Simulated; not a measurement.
Nb2SnC:

```
Sn Nb C
1.0
     3.28321    0.00000    0.00000
    -1.64160    2.84334    0.00000
     0.00000    0.00000   13.76861
Sn Nb C
2 4 2
Direct
  0.66667 0.33333 0.25000
  0.33333 0.66667 0.75000
  0.66667 0.33333 0.91668
  0.66667 0.33333 0.58332
  0.33333 0.66667 0.41668
  0.33333 0.66667 0.08332
  0.00000 0.00000 0.50000
  0.00000 0.00000 0.00000
```

The cell comes from a database or a generator and needn't be the stable form of this composition.

```yaml
Program: an electronic-structure code
Task: relaxation of cell and atoms
Functional: LDA
Potentials_or_basis: built-in PAW
Cutoff: "420 eV (not typed: the program's choice for these potentials)"
k_mesh: 9 × 9 × 2
Occupations: fermi-dirac, width 0.05 eV
Spin: no spin polarisation
```

At the start: volume 16.07 Å³/atom.

How do energy, volume and symmetry change on relaxing?

It ends after 6 steps and the volume is 15.28 Å³/atom (-4.9 %); space group P6_3/mmc (No. 194, to 0.05 Å).

Step by step:
```
step  energy change (eV)  largest force (eV/Å)  volume (Å³)
   1              0.0000                0.6617       128.53
   2             -0.2182                0.1210       122.75
   3             -0.2219                0.0161       122.09
   4             -0.2219                0.0015       122.19
   5             -0.2219                0.0003       122.20
   6             -0.2180                0.0002       122.20
```

Final structure:
```
Sn Nb C
1.0
     3.21675    0.00000    0.00000
    -1.60837    2.78579    0.00000
     0.00000    0.00000   13.63713
Sn Nb C
2 4 2
Direct
  0.66667 0.33333 0.25000
  0.33333 0.66667 0.75000
  0.66667 0.33333 0.91714
  0.66667 0.33333 0.58286
  0.33333 0.66667 0.41714
  0.33333 0.66667 0.08286
  0.00000 0.00000 0.50000
  0.00000 0.00000 0.00000
```

Caveat: the plane-wave basis is chosen anew once the cell has moved, so the energies of steps on either side of that aren't comparable; the PAW data sets come from PBE, with cores solved anew for the run's functional, which leaves a small shift of forces and pressure.

Timing: the LDA cell relaxation behind this (8 atoms in its input) needed 59 s (wall time) on 4 threads of Intel Xeon at 2.5 GHz (Skylake/Cascade Lake), with a peak memory of 0.6 GiB. Command: `dft run input.yaml --threads 4 --pin off --max-ram 11264MiB --backend cpu --events-out ev --progress --plain --runs-dir out`. The host was shared with other jobs. The program was a development build.
